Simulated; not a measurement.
AuCN: axial (c/a) deformation path

Theory: DFT r2SCAN, scalar-relativistic, plane waves, PAW. Cutoff 500 eV, Γ-centred 9×9×6 k-points, Gaussian smearing of 0.05 eV. Spin–orbit coupling is left out, which matters for the heavy elements here. No spin polarisation. Energies are free energies at this smearing, counted from the undisturbed cell; pressure is positive in compression.

The undisturbed cell (as given, not relaxed at this level; it stands at -3.5 GPa, and it needn't be the usual structure):

```yaml
crystal:
  lattice:
    - [3.66158, 0.00000, 0.00000]
    - [-1.83079, 3.17102, 0.00000]
    - [0.00000, 0.00000, 5.11346]
  atoms:
    - { symbol: C, position: [0.00000, 0.00000, 0.39928] }
    - { symbol: Au, position: [0.00000, 0.00000, 0.01914] }
    - { symbol: N, position: [0.00000, 0.00000, 0.62758] }
```

At fixed volume and fractional coordinates, lengths along (0.000, 0.000, 1.000) are scaled against those across it; ρ is that ratio over its starting value.

```
    ρ  ΔE (meV/atom) gap on the mesh (eV)
0.850          657.5                  2.87
0.920          128.4                  2.57
1.000            0.0                  2.32
1.100          231.4                  2.07
1.200          669.7                  1.88
```

Cost: 5 of the runs behind this (r2SCAN single point; inputs of 3 atoms) took 12 to 14 s of wall time each (median 13 s), on one thread (processor not recorded). Launch command: `dft run input.yaml --threads 1 --pin off --max-ram 1228MiB --backend cpu --events-out ev --progress --plain --runs-dir out`. The program was a development build.
